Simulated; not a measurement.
# NbB2: strong compression

An exercise on one series of results from a longer session: the logs are not shown, and one member is left open.

Method: DFT PBE, with the methods named in each step.

1 further run of the same task is left out (it didn't finish).

## The starting structure

Symmetry: P6/mmm, No. 191, hexagonal system. The conventional cell has a = 3.111 Å, b = 3.111 Å, c = 3.345 Å, α = 90.00°, β = 90.00°, γ = 120.00°. Around Nb (site symmetry 6/mmm) lie 12 B at 2.45 Å. Around B (site symmetry -6m2) lie 3 B at 1.80 Å and 6 Nb at 2.45 Å.

As a file:

```xyz
3
Lattice="3.1111 0.0000 0.0000 -1.5555 2.6943 0.0000 0.0000 0.0000 3.3452" Properties=species:S:1:pos:R:3 pbc="T T T"
Nb    0.0000    0.0000    0.0000
B     0.0000    1.7962    1.6726
B     1.5555    0.8981    1.6726
```

Whether this phase is the stable one at these pressures isn't tested.

Atoms are numbered in the order of the input: Nb1, B2, B3.

Set-up of the first run:

Contents of input.yaml:

```yaml
crystal:
  lattice:
    - [3.1110939549, 0.0, 0.0]
    - [-1.5555469774, 2.6942863985, 0.0]
    - [0.0, 0.0, 3.34520631]
  atoms:
    - { symbol: Nb, position: [0.0, 0.0, 0.0] }
    - { symbol: B, position: [0.3333333333, 0.6666666667, 0.5] }
    - { symbol: B, position: [0.6666666667, 0.3333333333, 0.5] }
kpoints:
  mp_grid: { grid: [13, 13, 11] }
  band_path:
    path:
      - [0.0, 0.0, 0.0]
      - [0.5, 0.0, 0.0]
      - [0.3333333333, 0.3333333333, 0.0]
      - [0.0, 0.0, 0.0]
      - [0.0, 0.0, 0.5]
      - [0.5, 0.0, 0.5]
      - [0.3333333333, 0.3333333333, 0.5]
      - [0.0, 0.0, 0.5]
      - [0.5, 0.0, 0.5]
    npoints: 14
scf:
  occupations: { method: fermi_dirac, width: 0.05 }
hamiltonian:
  xc: pbe
  pseudopotentials: { kind: all_electron, lapw: { basis_error: 0.001 } }
output:
  forces: true
  stress: true
  eigenvalues: true
  populations: true
```

On the command line:

```bash
dft run input.yaml --threads 1 --pin off --max-ram 3072MiB --backend cpu --events-out ev --progress --plain --runs-dir out
```

Steps of the session up to this table: The reference volume, LAPW; Volume scaled by 0.85, LAPW; Volume scaled by 0.6, LAPW; Volume scaled by 0.4, LAPW; Volume scaled by 0.4, crystal datasets.

One of the session's tables, all rows but one given; the rest of the session is left out.

```
          method  volume over the first  volume (Å³/atom)  pressure (GPa)
            LAPW                      1             9.347           -1.83
            LAPW                   0.85             7.945           61.14
            LAPW                    0.6             5.608          388.07
            LAPW                    0.4             3.739         1463.25
             PAW                      1             9.347           -1.83
             PAW                   0.85                 ?               ?
             PAW                    0.6             5.608          388.22
             PAW                    0.4             3.739         1460.63
crystal datasets                    0.4             3.739         1463.26
```

Q: Estimate the row for PAW, 0.85 from the others.

**Answer.** volume (Å³/atom): 7.945; pressure (GPa): 61.13.

Limits of these values: Rows by PAW come from runs of the same series that aren't printed here. Warnings in the runs' records: gradients without spin orbit, crystal datasets made.

Timing: 9 timed runs behind this (inputs of 3 atoms) took 4.8 to 37 s of wall time each (median 18 s), on one thread of Arm Neoverse V1. The hosts were shared, so the times are rough. The program was a development build.
